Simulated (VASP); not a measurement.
Crystal: GaAs.

```
Ga As
1.0
     3.99032    0.00000    0.00000
    -1.99516    3.45572    0.00000
     0.00000    0.00000    6.57843
Ga As
2 2
Cartesian
  0.0000 2.3038 0.0001
  1.9952 1.1519 3.2893
  0.0000 2.3038 2.4602
  1.9952 1.1519 5.7494
```

Measurements of this composition are mostly on another form, of space group No. 216.

Program: VASP 6.6.1. Alike in all runs: task band structure; potentials or basis VASP PAW PBE potentials, release 64 (Ga_d, As); no spin polarisation; cell as given; k mesh 6 × 6 × 3; cutoff (eV) 520; smearing gaussian 0.03 eV.

Order these runs on this cell by their band gap on the k mesh, lowest first.
A. level HSE06; screening parameter 0.2 1/A
B. level PBEsol
C. level PBE0; exchange at q = 0 truncated

B (0.43 eV), A (1.39 eV), C (1.98 eV).

Time and hardware: 3 timed runs behind this (inputs of 4 atoms) needed 16 s to 35 min of wall time each, on 4 MPI ranks of Intel Xeon Platinum 8259CL (Skylake/Cascade Lake). The hosts were shared with other jobs.
